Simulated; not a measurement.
## What a change of settings does to a run on BaGe

The cell comes from COD entry 2311050, which wasn't checked; take it as a given geometry. The listed cell was then made from it by scaling, straining or moving an atom.

First run: DFT, PBE, PAW with the program's default frozen-core files, scalar-relativistic.

Command: `dft run input.yaml --threads 1 --pin off --max-ram 3072MiB --backend cpu --events-out ev --progress --plain --runs-dir out` The run took about 79 s on 1 thread of a shared machine.

```yaml
crystal:
  lattice:
    - [2.4768834759, -5.8491086551, 0.0]
    - [2.4768834759, 5.8491086551, 0.0]
    - [0.0, 0.0, 4.2112406814]
  atoms:
    - { symbol: Ba, position: [0.86, 0.14, 0.25] }
    - { symbol: Ba, position: [0.14, 0.86, 0.75] }
    - { symbol: Ge, position: [0.564, 0.436, 0.25] }
    - { symbol: Ge, position: [0.436, 0.564, 0.75] }
kpoints:
  mp_grid: { grid: [7, 7, 8] }
scf:
  occupations: { method: fermi_dirac, width: 0.05 }
hamiltonian:
  xc: pbe
  pseudopotentials: { kind: paw }
output:
  forces: true
  stress: true
  efg: { contact_densities: true }
relax:
  f_tol: 0.005
  max_steps: 80
  cell: {}
```

Result: converged; relaxed volume 33.525 Å³/atom; 46 SCF iterations in all.

Spin–orbit coupling is left out, though it moves levels of the heavy atoms by tenths of an eV or more.

A second input differs as follows:

```diff
@@ -13,4 +13,5 @@
 scf:
   occupations: { method: fermi_dirac, width: 0.05 }
+  max_iter: 80
 hamiltonian:
   xc: pbe
@@ -24,3 +25,6 @@
   max_steps: 80
   cell: {}
+magnetization:
+  spin_polarized: true
+  initial_magnetization: 1
```

**Question.** Does the change harm the result?

**Answer.** Not here: the run converged; energy at zero smearing 0.0 meV/atom from the first run; relaxed volume 33.525 Å³/atom; moment 0.00 μB; 57 SCF iterations in all, so the odd setting did no harm in this case.
